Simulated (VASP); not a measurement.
Set up this calculation in VASP 6.6.1, as the native input.

| Quantity | Value |
| --- | --- |
| Task | single point |
| Functional | PBEsol |
| Potentials or basis | VASP PAW PBE potentials, release 64 (Hf_sv_GW, S_GW) |
| Cutoff | 550 eV |
| k mesh | 9 × 9 × 8 |
| Occupations | gaussian, width 0.1 eV |
| Spin | no spin polarisation |
| Further INCAR settings | ALGO = Fast; EDIFF = 1e-07 |

The structure of HfS lies in POSCAR:

```
HfS
1.0
    3.3851959966      0.0000000000      0.0000000000
   -1.6925979983      2.9316657298      0.0000000000
    0.0000000000      0.0000000000      3.4292359600
Hf S
1 1
Cartesian
    0.0000000000      0.0000000000      0.0000000000
    1.6925979985      0.9772219098      1.7146179800
```

The cell comes from a database or a generator and needn't be the stable form of this composition.

One way to write it, as run:

INCAR

```
ALGO = Fast
EDIFF = 1E-7
ENCUT = 550
GGA = PS
ISIF = 2
ISMEAR = 0
LASPH = T
LCHARG = F
LREAL = F
LWAVE = F
NELM = 100
PREC = Accurate
SIGMA = 0.1
```

KPOINTS

```
k-points
0
Gamma
  9 9 8
```

Potentials or basis: VASP PAW PBE potentials, release 64 (Hf_sv_GW, S_GW).

The run is started by

```console
$ cat potpaw_PBE.64/Hf_sv_GW/POTCAR potpaw_PBE.64/S_GW/POTCAR > POTCAR
$ mpirun -np 1 vasp_std > vasp.out
```

It gave:

```json
{
 "Pressure": "-3.4 GPa",
 "Band gap on the k mesh": "none (metal or under the smearing width)"
}
```

Caveat: the PAW data sets were made with another functional, which shifts forces and pressure a little.

It took 28 s on 1 thread of AMD EPYC 9R45 (Zen 5), with other jobs on the host, peak memory 0.16 GiB.
